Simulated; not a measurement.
# K₃YV₂O₈ — field gradients at the nuclei

The cell is a refined structure from the COD, its atoms then relaxed with PBE in this cell.

Space group P-3m1 (No. 164); a = 5.8889, c = 7.6295 Å, γ = 120.00°.

| site | Wyckoff | site symmetry | x | y | z |
| --- | --- | --- | --- | --- | --- |
| K1 | 2d | 3m. | 0.6667 | 0.3333 | 0.3127 |
| K3 | 1a | -3m. | 0.0000 | 0.0000 | 0.0000 |
| Y | 1b | -3m. | 0.0000 | 0.0000 | 0.5000 |
| V | 2d | 3m. | 0.6667 | 0.3333 | 0.7608 |
| O7 | 2d | 3m. | 0.6667 | 0.3333 | 0.9779 |
| O9 | 6i | .m. | 0.3474 | 0.1737 | 0.6797 |

One atom of each set is listed.

The numbers come from a DFT calculation (r2SCAN, plane waves and PAW, scalar-relativistic, 500 eV cutoff, Γ-centred 5×5×3 k-points, Fermi–Dirac smearing 0.02 eV).

V_zz is the principal component of the electric field gradient with the largest magnitude, η = (V_xx − V_yy)/V_zz and C_Q = eQV_zz/h.

³⁹K: I = 3/2, Q = 60.30 mb; 51V: I = 7/2, Q = -52.00 mb; O-17: I = 5/2, Q = -25.58 mb. Q values from Pyykkö, Mol. Phys. 116, 1328 (2018).

(1) Give the quadrupolar parameters of the distinct sites.

Results:

(1) 

```tsv
site	atoms	first shell	V_zz (10²¹ V/m²)	η	C_Q (MHz)
K1	2	1 O at 2.55 Å; also 9 O at 2.95–3.24 Å	-0.47	0.00	-0.692
K3	1	12 O at 3.02–3.40 Å	-1.43	0.00	-2.08
Y	1	6 O at 2.24 Å	-4.29	0.00	–
V	2	4 O at 1.66–1.74 Å	-2.81	0.00	3.53
O7	2	1 V at 1.66 Å; also 1 K at 2.55 Å	0.43	0.00	-0.268
O9	6	1 V at 1.74 Å, 1 Y at 2.24 Å, angle 163°; also 4 K at 2.95–3.24 Å	-1.87	0.89	1.16
```

An axis of threefold or higher order runs through K1, K3, Y, V and O7, so V_zz lies along it and η is zero.

Y has no stable isotope with a ground-state quadrupole moment in the table, so no C_Q is given.

The largest force is 0.5 eV/Å, so the atoms aren't at the calculated equilibrium and relaxing them would move these values. Without spin–orbit coupling (the program notes it for Y) the gradients can shift by some per cent, and by up to a factor of two, as the program warns.

Hardware: 1 thread of Intel Xeon 6975P-C (Granite Rapids) (x86_64; 44 cores open to the job, memory cap 2.5 GiB, no GPU), a shared host with a load of 0.5 a core. Wall time 21 s, CPU time 21 s, peak memory 1.1 GiB.
